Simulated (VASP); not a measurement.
## SrB6 under changes of volume

One of the cells (10.397 Å³/atom); the others are scaled copies at fixed shape and fractional positions:

```xyz
7
Lattice="4.1752 0.0000 0.0000 0.0000 4.1752 0.0000 0.0000 0.0000 4.1752" Properties=species:S:1:pos:R:3 pbc="T T T"
Sr    0.0000    4.1752    0.0000
B     2.0876    3.3291    2.0876
B     2.0876    0.8460    2.0876
B     3.3291    2.0876    2.0876
B     0.8460    2.0876    2.0876
B     2.0876    2.0876    3.3291
B     2.0876    2.0876    0.8460
```

| Quantity | Value |
| --- | --- |
| Program | VASP 6.6.1 |
| Functional | PBEsol |
| Potentials or basis | VASP PAW PBE potentials, release 64 (Sr_sv, B) |
| Cutoff | 520 eV |
| k mesh | 6 × 6 × 6 |
| Occupations | gaussian, width 0.02 eV |
| Spin | no spin polarisation |

```tsv
volume (Å³/atom)	energy over the lowest point (meV/atom)	pressure (GPa)	largest force (eV/Å)
9.981	9.00	7.0	0.214
10.189	?	?	?
10.397	0.00	0.0	0.001
10.605	1.88	-3.0	0.099
10.813	7.52	-5.8	0.192
```

Task: What does the run at 10.189 Å³/atom give?

Result: Energy over the lowest point 2.25 meV/atom; pressure 3.3 GPa; largest force 0.103 eV/Å.

Worked out: A Birch-Murnaghan fit of order 2 (a polynomial in V^(-2/3)) to the other rows has its minimum at 10.40 Å³/atom with B0 = V·E''(V) = 158 GPa at fixed shape and positions, which overstates the stiffness. It gives 2.22 meV/atom at 10.189 Å³/atom, against the run's 2.25, and -dE/dV = 3.4 GPa, against 3.3.

Energies are extrapolated to zero smearing.

Caveats: the PAW data sets were made with another functional, which shifts forces and pressure a little.

Run times: 5 timed runs behind this (PBEsol equation of state; inputs of 7 atoms) needed 14 to 17 s of wall time each (median 15 s), on 4 MPI ranks of Intel Xeon Platinum 8259CL (Skylake/Cascade Lake). Launch command: `mpirun -np 4 vasp_std > vasp.out`. The hosts were shared with other jobs, which can slow a run.
